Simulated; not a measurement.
# Pd (Im-3m): a series of runs

Runs on Pd. Level: PBEsol. Tasks: relaxation of cell and atoms.

Program: an electronic-structure code. These are calculated values, not measurements. Logs are shortened: lines on timing, memory, paths and dates and some standing lists are left out, and cuts for length are marked.

### 1 Starting point

The structure is cubic, space group Im-3m (No. 229). The conventional cell has a = 3.145 Å, b = 3.145 Å, c = 3.145 Å, α = 90.00°, β = 90.00°, γ = 90.00°. Pd (site symmetry m-3m) is surrounded by 8 Pd at 2.72 Å.

This isn't the form of Pd at room conditions, which is fcc.

### 2 Relaxation of cell and atoms, PBEsol, target pressure 20 GPa, at which the enthalpy is minimised

Contents of input.yaml:

```yaml
crystal:
  lattice:
    - [-1.572281, 1.572281, 1.572281]
    - [1.572281, -1.572281, 1.572281]
    - [1.572281, 1.572281, -1.572281]
  atoms:
    - { symbol: Pd, position: [0.0, 0.0, 0.0] }
kpoints:
  mp_grid: { grid: [12, 12, 12] }
scf:
  occupations: { method: fermi_dirac, width: 0.05 }
hamiltonian:
  xc: pbesol
  pseudopotentials: { kind: all_electron, lapw: { basis_error: 0.001 } }
output:
  forces: true
  stress: true
relax:
  f_tol: 0.005
  max_steps: 60
  cell: { p_target: 20 }
```

Potentials or basis: all-electron LAPW, scalar-relativistic.

The run is started by

```console
dft run input.yaml --threads 1 --pin off --max-ram 3072MiB --backend cpu --events-out ev --progress --plain --runs-dir out
```

Standard output:

```text
Warning: RAYON_NUM_THREADS=1 ignored (pool sized by the plan → 1); use --threads N
The last accepted step is kept in <dir> (removed where the run ends without a failure and the disk answers)
LAPW: plane waves up to 8.754 Å⁻¹, error target 1.0e-3 eV per atom; small_component_spin mean_spin; Pd in spheres of 1.321 Å, 28 of its electrons in bands, Dirac shells [] (how accurate: hamiltonian.pseudopotentials.lapw.basis_error, Limitations)
Engine: dft, x86_64-unknown-linux-gnu
Pseudopotentials: kind: all_electron
Pseudopotential: Pd, LAPW, valence charge 28, lapw/all_electron/scalar/gaussian/Pd, Koelling and Harmon's equation, gaussian nucleus
Functional definition: PBEsol
  exchange = pbesol_x
  correlation = pbesol_c
Crystal: 1 atoms, lattice volume = 15.547 Å³
Basis set: ecut = 291.97166433303136 eV, 177 PW (Γ), exchange–correlation at level 2
Bands: 18, of which v1, the nominal top of the filled ones, is band 14 counted from 1 (13 counted from 0)
Symmetry: 48 space group operations
Space group: Im-3m (ITA 229), of the structure as read, at distance tolerance 2.5e-5 Å
k-points: 72 of 1728
Non-local potential: Pd, projectors of the file, none
Initial density: superposition of atomic densities (chi_scale 0.1, normalization cell)
Initial wavefunctions: plane waves of lowest kinetic energy (no species holds an atomic orbital)
Functional: x = pbesol(κ = 0.804, μ = 0.12345679012345678), c = pbesol(β = 0.046)
iter 1 solved again at ethr=1.75e-3 eV; its pass at ethr=1.00e-1 eV (dr2=4.90e-1 eV) is discarded
SCF iter   1: F=—  HF=-137241.497843 eV  |F-HF|=—  |Δ(HF+E_count)|=         —  Δρ=6.80e-2  dr2=4.91e-1  ethr=1.75e-3  ⟨swp⟩=2.0  Hψ=8223  notcnv=0
preconditioner: auto → Kerker (q_TF=auto, 3.009 Å⁻¹)  [metal: Δε(μ)=0.034 eV  Ē_g=12.938 eV  σ=0.050 eV  W_gap=0.16  n_scr=12 (ndim 8)  ℏωp=29.8 eV  f_vac=0.000  D(μ)=1.03/eV (n_scr^D=12)]
iter 2 solved again at ethr=2.94e-5 eV; its pass at ethr=1.75e-3 eV (dr2=8.23e-3 eV) is discarded
SCF iter   2: F=—  HF=-137240.612573 eV  |F-HF|=—  |Δ(HF+E_count)|=   8.85e-1  Δρ=7.40e-3  dr2=8.22e-3  ethr=2.94e-5  ⟨swp⟩=2.0  Hψ=6344  notcnv=0
SCF iter   3: F=—  HF=-137240.428739 eV  |F-HF|=—  |Δ(HF+E_count)|=   1.84e-1  Δρ=1.79e-2  dr2=4.46e-2  ethr=2.94e-5  ⟨swp⟩=3.0  Hψ=4165  notcnv=0
SCF iter   4: F=—  HF=-137240.415327 eV  |F-HF|=—  |Δ(HF+E_count)|=         —  Δρ=7.15e-3  dr2=8.57e-3  ethr=2.94e-5  ⟨swp⟩=2.0  Hψ=3636  notcnv=0
the basis was enlarged: its passes take 595.6 KiB over the memory plan, 1 of 1 planned eigensolver slots
SCF iter   5: F=—  HF=-137240.416389 eV  |F-HF|=—  |Δ(HF+E_count)|=   1.06e-3  Δρ=1.48e-3  dr2=3.57e-4  ethr=2.94e-5  ⟨swp⟩=2.0  Hψ=3281  notcnv=0
SCF iter   6: F=—  HF=-137240.416390 eV  |F-HF|=—  |Δ(HF+E_count)|=   5.04e-7  Δρ=3.61e-4  dr2=1.11e-5  ethr=1.28e-6  ⟨swp⟩=2.0  Hψ=3618  notcnv=0
SCF iter   7: F=—  HF=-137240.416388 eV  |F-HF|=—  |Δ(HF+E_count)|=   1.82e-6  Δρ=4.52e-5  dr2=1.90e-7  ethr=3.96e-8  ⟨swp⟩=2.0  Hψ=3618  notcnv=0
SCF iter   8: F=-137240.416388 eV  HF=-137240.416388 eV  |F-HF|=3.17e-8  |Δ(HF+E_count)|=   8.76e-9  Δρ=9.01e-6  dr2=7.26e-9  ethr=6.78e-10  ⟨swp⟩=2.0  Hψ=3618  notcnv=0
SCF 1 converged in 8 iterations: F = -137240.416388 eV  dr2 = 7.26e-9
relax step   1: F+E_penalty+E_count = -137240.41638803 eV  Δ(F+E_penalty+E_count) = +0.000e0 eV  max|allowed force component| = 0.000e0 eV/Å  Δτ_max = 0.0000 Å  P = -10.046 GPa  Ω = 15.547 Å³  (8 SCF iters, accepted)
Crystal: 1 atoms, lattice volume = 13.382 Å³
Basis set: ecut = 322.6646334239995 eV, 177 PW (Γ), exchange–correlation at level 2
Initial density: handed on by an earlier stage of this run
Initial wavefunctions: those handed on with the density
iter 1 solved again at ethr=1.74e-6 eV; its pass at ethr=1.00e-1 eV (dr2=4.87e-4 eV) is discarded
SCF iter   1: F=—  HF=-137240.371690 eV  |F-HF|=—  |Δ(HF+E_count)|=         —  Δρ=2.62e-3  dr2=4.81e-4  ethr=1.74e-6  ⟨swp⟩=4.8  Hψ=7533  notcnv=0
preconditioner: auto → Kerker (q_TF=auto, 3.086 Å⁻¹)  [metal: Δε(μ)=0.010 eV  Ē_g=15.274 eV  σ=0.050 eV  W_gap=0.05  n_scr=12 (ndim 8)  ℏωp=32.1 eV  f_vac=0.000  D(μ)=0.93/eV (n_scr^D=12)]
SCF iter   2: F=—  HF=-137240.363915 eV  |F-HF|=—  |Δ(HF+E_count)|=   7.78e-3  Δρ=2.80e-3  dr2=6.15e-4  ethr=1.72e-6  ⟨swp⟩=3.0  Hψ=3980  notcnv=0
SCF iter   3: F=—  HF=-137240.362341 eV  |F-HF|=—  |Δ(HF+E_count)|=   1.57e-3  Δρ=9.99e-4  dr2=8.71e-5  ethr=1.72e-6  ⟨swp⟩=2.0  Hψ=3616  notcnv=0
SCF iter   4: F=—  HF=-137240.362338 eV  |F-HF|=—  |Δ(HF+E_count)|=   2.90e-6  Δρ=3.62e-4  dr2=1.54e-5  ethr=3.11e-7  ⟨swp⟩=2.0  Hψ=3616  notcnv=0
iter 5 solved again at ethr=4.45e-9 eV; its pass at ethr=5.49e-8 eV (dr2=1.25e-6 eV) is discarded
SCF iter   5: F=—  HF=-137240.362337 eV  |F-HF|=—  |Δ(HF+E_count)|=   2.72e-7  Δρ=9.99e-5  dr2=1.25e-6  ethr=4.45e-9  ⟨swp⟩=2.0  Hψ=6224  notcnv=0
SCF iter   6: F=-137240.362337 eV  HF=-137240.362337 eV  |F-HF|=1.67e-8  |Δ(HF+E_count)|=   6.09e-8  Δρ=1.83e-5  dr2=3.56e-8  ethr=4.45e-9  ⟨swp⟩=2.0  Hψ=3616  notcnv=0
SCF 2 converged in 6 iterations: F = -137240.362337 eV  dr2 = 3.56e-8
relax step   2: F+E_penalty+E_count = -137240.36233738 eV  Δ(F+E_penalty+E_count) = +5.405e-2 eV  max|allowed force component| = 0.000e0 eV/Å  Δτ_max = 0.0000 Å  P = +23.199 GPa  Ω = 13.382 Å³  (6 SCF iters, accepted)
Crystal: 1 atoms, lattice volume = 13.564 Å³
Basis set: ecut = 319.7777912819054 eV, 177 PW (Γ), exchange–correlation at level 2
iter 1 solved again at ethr=1.07e-8 eV; its pass at ethr=1.00e-1 eV (dr2=3.00e-6 eV) is discarded
SCF iter   1: F=—  HF=-137240.386366 eV  |F-HF|=—  |Δ(HF+E_count)|=         —  Δρ=3.35e-4  dr2=8.37e-6  ethr=1.07e-8  ⟨swp⟩=5.0  Hψ=7619  notcnv=0
preconditioner: auto → Kerker (q_TF=auto, 3.079 Å⁻¹)  [metal: Δε(μ)=0.018 eV  Ē_g=15.052 eV  σ=0.050 eV  W_gap=0.09  n_scr=12 (ndim 8)  ℏωp=31.9 eV  f_vac=0.000  D(μ)=0.96/eV (n_scr^D=12)]
SCF iter   2: F=—  HF=-137240.386280 eV  |F-HF|=—  |Δ(HF+E_count)|=   8.62e-5  Δρ=2.56e-4  dr2=5.07e-6  ethr=1.07e-8  ⟨swp⟩=3.0  Hψ=3992  notcnv=0
SCF iter   3: F=—  HF=-137240.386262 eV  |F-HF|=—  |Δ(HF+E_count)|=   1.81e-5  Δρ=7.78e-5  dr2=4.97e-7  ethr=1.07e-8  ⟨swp⟩=2.0  Hψ=3616  notcnv=0
SCF iter   4: F=—  HF=-137240.386262 eV  |F-HF|=—  |Δ(HF+E_count)|=   1.21e-8  Δρ=3.02e-5  dr2=1.01e-7  ethr=1.78e-9  ⟨swp⟩=2.0  Hψ=3616  notcnv=0
SCF iter   5: F=-137240.386262 eV  HF=-137240.386262 eV  |F-HF|=8.73e-10  |Δ(HF+E_count)|=   5.47e-9  Δρ=9.29e-6  dr2=1.11e-8  ethr=3.59e-10  ⟨swp⟩=2.0  Hψ=3616  notcnv=0
SCF 3 converged in 5 iterations: F = -137240.386262 eV  dr2 = 1.11e-8
relax step   3: F+E_penalty+E_count = -137240.38626183 eV  Δ(F+E_penalty+E_count) = -2.392e-2 eV  max|allowed force component| = 0.000e0 eV/Å  Δτ_max = 0.0000 Å  P = +19.064 GPa  Ω = 13.564 Å³  (5 SCF iters, accepted)
Crystal: 1 atoms, lattice volume = 13.521 Å³
Basis set: ecut = 320.4517935201739 eV, 177 PW (Γ), exchange–correlation at level 2
iter 1 solved again at ethr=1.03e-10 eV; its pass at ethr=1.00e-1 eV (dr2=2.89e-8 eV) is discarded
SCF iter   1: F=—  HF=-137240.381052 eV  |F-HF|=—  |Δ(HF+E_count)|=         —  Δρ=8.03e-5  dr2=5.02e-7  ethr=1.03e-10  ⟨swp⟩=6.2  Hψ=8106  notcnv=0
eigensolver tolerance schedule calibrated: the retry pair's looser diagonalisation under-reported the residual by θ = 0.94 (0.10/decade); ethr = c·dr2/N_el runs at the constant in force after the calibration composes with the one it found (an armed cap, an earlier calibration), c = 9.1e-2
preconditioner: auto → Kerker (q_TF=auto, 3.080 Å⁻¹)  [metal: Δε(μ)=0.015 eV  Ē_g=15.096 eV  σ=0.050 eV  W_gap=0.07  n_scr=12 (ndim 8)  ℏωp=31.9 eV  f_vac=0.000  D(μ)=0.96/eV (n_scr^D=12)]
SCF iter   2: F=—  HF=-137240.381048 eV  |F-HF|=—  |Δ(HF+E_count)|=   4.55e-6  Δρ=5.43e-5  dr2=2.17e-7  ethr=1.03e-10  ⟨swp⟩=3.0  Hψ=4208  notcnv=0
SCF iter   3: F=-137240.381047 eV  HF=-137240.381047 eV  |F-HF|=1.72e-9  |Δ(HF+E_count)|=   8.91e-7  Δρ=1.38e-5  dr2=1.42e-8  ethr=1.03e-10  ⟨swp⟩=3.0  Hψ=3936  notcnv=0
SCF 4 converged in 3 iterations: F = -137240.381047 eV  dr2 = 1.42e-8
relax step   4: F+E_penalty+E_count = -137240.38104679 eV  Δ(F+E_penalty+E_count) = +5.215e-3 eV  max|allowed force component| = 0.000e0 eV/Å  Δτ_max = 0.0000 Å  P = +20.010 GPa  Ω = 13.521 Å³  (3 SCF iters, accepted)
iter 1 solved again at ethr=7.58e-11 eV; its pass at ethr=1.00e-1 eV (dr2=2.12e-8 eV) is discarded
SCF iter   1: F=—  HF=-137240.381047 eV  |F-HF|=—  |Δ(HF+E_count)|=         —  Δρ=1.38e-5  dr2=1.71e-8  ethr=7.58e-11  ⟨swp⟩=6.5  Hψ=9292  notcnv=0  reapply=24
preconditioner: auto → Kerker (q_TF=auto, 3.080 Å⁻¹)  [metal: Δε(μ)=0.016 eV  Ē_g=15.095 eV  σ=0.050 eV  W_gap=0.08  n_scr=12 (ndim 8)  ℏωp=31.9 eV  f_vac=0.000  D(μ)=0.96/eV (n_scr^D=12)]
SCF iter   2: F=-137240.381047 eV  HF=-137240.381047 eV  |F-HF|=1.48e-9  |Δ(HF+E_count)|=   1.42e-8  Δρ=1.00e-5  dr2=1.01e-8  ethr=6.11e-11  ⟨swp⟩=2.0  Hψ=3616  notcnv=0
SCF 5 converged in 2 iterations: F = -137240.381047 eV  dr2 = 1.01e-8
relax step   5: F+E_penalty+E_count = -137240.38104741 eV  Δ(F+E_penalty+E_count) = -6.241e-7 eV  max|allowed force component| = 0.000e0 eV/Å  Δτ_max = 0.0000 Å  P = +20.010 GPa  Ω = 13.521 Å³  stress off target by 9.99e-3 GPa  SCF on the basis re-selected at this cell (its energy is not comparable with the rows above)  (2 SCF iters)
basis re-selected at this cell: Δ(F+E_penalty+E_count) = -6.241e-7 eV, ΔP = -0.001 GPa vs the last step (what re-selecting the basis moved, after the strain that the cell walked since its last selection, with what the two solves' SCF thresholds leave and, on support functions, any second-order correction that the steps lacked; it is no measure of the basis error at this ecutwfc). This SCF's stress stands 9.99e-3 GPa from its target on what of the cell is left free (relax.cell.stress_tol is 5.00e-2 GPa) and its largest allowed force component is 0.00e0 eV/Å (relax.f_tol is 5.00e-3 eV/Å): within both
SCF converged after 2 iterations
Free energy (F): -137240.381047 eV
Harris-Foulkes:  -137240.381047 eV  (|F-HF|=1.48e-9)
Internal energy: -137240.373005 eV  (E = F + TS)
E sigma→0 (E₀):  -137240.377026 eV
Entropy (-TS):   -0.008043 eV (-8.043 meV/atom)
Fermi energy:    23.876171 eV
--- Per-component energies (eV) ---
  E_band       = -3073.788811
  E_kinetic    = 143220.913066
  E_xc         = -3856.678369
  E_electrostatic = -276604.607702  (all electrons and nuclei)
  E_smearing   = -0.008043  (= −TS)
  E_closure    = 0.000000  (closes the sum)
  E_atoms      = -137236.047821  (free atoms, spherical and without spin; not in F)
  Σ components = -137240.381047   (vs F -137240.381047, Δ=0.00e0)
  Basis errors (estimates in eV, not in F): energy 3.0e-4 per atom: plane waves 2.8e-4 (1.5e-4 summed), levels above the bands 5.6e-90, relativity 2.3e-8, radial functions 2.4e-5, core shells 8.0e-7; eigenvalues (radial functions only) 3.4e-6; not estimated: angular momenta, meshes, grids; target (lapw.basis_error) 1.0e-3; muffin-tin radii Pd 1.261 Å
--- Forces (eV/Å), atoms counted from 1 ---
  atom   1  Pd    -0.00000000    -0.00000000     0.00000000
  max |Σ_I F_I| component: 6.57e-32 eV/Å
--- Stress (GPa, compression-positive) ---
       20.009993      -0.000000       0.000000
       -0.000000      20.009993      -0.000000
        0.000000      -0.000000      20.009993
  P = ⅓ Tr σ = 20.0100 GPa (200.100 kbar)
--- Relaxed structure (4 steps of the walk, 4 accepted, 1 SCFs on fresh bases) ---
  F+E_penalty+E_count = -137240.38104741 eV   max|allowed force component| = 0.000e0 eV/Å   (the final SCF, on the basis selected at the relaxed cell)
  cell:  # Å, volume = 13.5213 Å³
    - [-1.5007873683272328, 1.5007873683272328, 1.5007873683272328]
    - [1.5007873683272328, -1.5007873683272328, 1.5007873683272328]
    - [1.5007873683272328, 1.5007873683272328, -1.5007873683272328]
  atoms:
    - { symbol: Pd, position: [0.0, 0.0, 0.0] }
```

Wall time 32 s (1 thread of Intel Xeon Platinum 8375C at 2.90GHz (Ice Lake), shared host); peak memory 0.32 GiB.

Results:

- Free energy: -137240.3810 eV
- Relaxed volume: 13.52 Å³/atom
- Relaxed cell: a = 2.599 Å, b = 2.599 Å, c = 2.599 Å, α = 109.47°, β = 109.47°, γ = 109.47°
- Space group after relaxing (to 0.05 Å): Im-3m (No. 229)
- Energy change on relaxing (the enthalpy is what falls): +35.3 meV/atom
- Ionic steps: 5
- Pressure after relaxing: 20.0 GPa

Step by step:
| step | energy change (eV) | largest force (eV/Å) | volume (Å³) |
| --- | --- | --- | --- |
| 1 | 0.0000 | 0.0000 | 15.55 |
| 2 | 0.0541 | 0.0000 | 13.38 |
| 3 | 0.0301 | 0.0000 | 13.56 |
| 4 | 0.0353 | 0.0000 | 13.52 |
| 5 | 0.0353 | 0.0000 | 13.52 |

Final structure:
```
CELL_PARAMETERS angstrom
-1.50079 1.50079 1.50079
1.50079 -1.50079 1.50079
1.50079 1.50079 -1.50079
ATOMIC_POSITIONS crystal
Pd 0.00000 0.00000 0.00000
```

### 3 Relaxation of cell and atoms, PBEsol, target pressure 30 GPa, at which the enthalpy is minimised

Changes to input.yaml since step 2:

```diff
@@ -20,2 +20,2 @@
   max_steps: 60
-  cell: { p_target: 20 }
+  cell: { p_target: 30 }
```

Potentials or basis: all-electron LAPW, scalar-relativistic.

The run is started by

```console
dft run input.yaml --threads 1 --pin off --max-ram 3072MiB --backend cpu --events-out ev --progress --plain --runs-dir out
```

Run time: 29 s. Hardware: 1 thread of Intel Xeon Platinum 8375C at 2.90GHz (Ice Lake), shared host; peak memory 0.3 GiB.

The run converged. Its results:

```yaml
Free_energy: -137240.3175 eV
Relaxed_volume: 13.11 Å³/atom
Relaxed_cell: a = 2.573 Å, b = 2.573 Å, c = 2.573 Å, α = 109.47°, β = 109.47°, γ = 109.47°
Space_group_after_relaxing_to_0.05_Å: Im-3m (No. 229)
Energy_change_on_relaxing_the_enthalpy_is_what_falls: +98.9 meV/atom
Ionic_steps: 5
Pressure_after_relaxing: 30.0 GPa
```

The path:
| step | energy change (eV) | largest force (eV/Å) | volume (Å³) |
| --- | --- | --- | --- |
| 1 | 0.0000 | 0.0000 | 15.55 |
| 2 | 0.0541 | 0.0000 | 13.38 |
| 3 | 0.1183 | 0.0000 | 13.01 |
| 4 | 0.0989 | 0.0000 | 13.11 |
| 5 | 0.0989 | 0.0000 | 13.11 |

Final structure:
```cif
data_structure
_symmetry_space_group_name_H-M 'P 1'
_symmetry_Int_Tables_number 1
_cell_length_a 2.5729
_cell_length_b 2.5729
_cell_length_c 2.5729
_cell_angle_alpha 109.471
_cell_angle_beta 109.471
_cell_angle_gamma 109.471
_cell_volume 13.11
loop_
_atom_site_label
_atom_site_type_symbol
_atom_site_fract_x
_atom_site_fract_y
_atom_site_fract_z
_atom_site_occupancy
Pd1 Pd 0.00000 0.00000 0.00000 1
```

Caveat: the volume moved by over 15 %.
